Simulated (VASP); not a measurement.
Na8H2Cl8O, 19 atoms in the cell. The cell holds a slab with vacuum, 19 atoms: a = 8.042 Å, b = 5.687 Å, c = 21.032 Å, α = 90.00°, β = 90.00°, γ = 90.00°. 

- Program: VASP 6.6.1
- Task: single point
- Functional: PBE
- Dispersion: D3(BJ)
- Potentials or basis: VASP PAW PBE potentials, release 64 (Na_pv, Cl, O, H)
- Cutoff: 520 eV
- k mesh: 1 × 2 × 1
- Occupations: fermi-dirac, width 0.05 eV
- Spin: no spin polarisation
- Dipole correction: no
- Further INCAR settings: LREAL = Auto; ALGO = Fast; EDIFF = 1e-06; NBANDS = 75

Potentials or basis: VASP PAW PBE potentials, release 64 (Na_pv, Cl, O, H).

The run is started by

```bash
$ cat potpaw_PBE.64/Na_pv/POTCAR potpaw_PBE.64/Cl/POTCAR potpaw_PBE.64/O/POTCAR potpaw_PBE.64/H/POTCAR > POTCAR
$ mpirun -np 1 vasp_std > vasp.out
```

Hardware: 1 thread of AMD EPYC 7571, on a shared host.

Question: How long does it take, and how much memory?

Answer: Run time: 9.5 min on 1 thread of AMD EPYC 7571, with other jobs on the host, peak memory 0.81 GiB. Counts: scf iterations 25, k points 2.
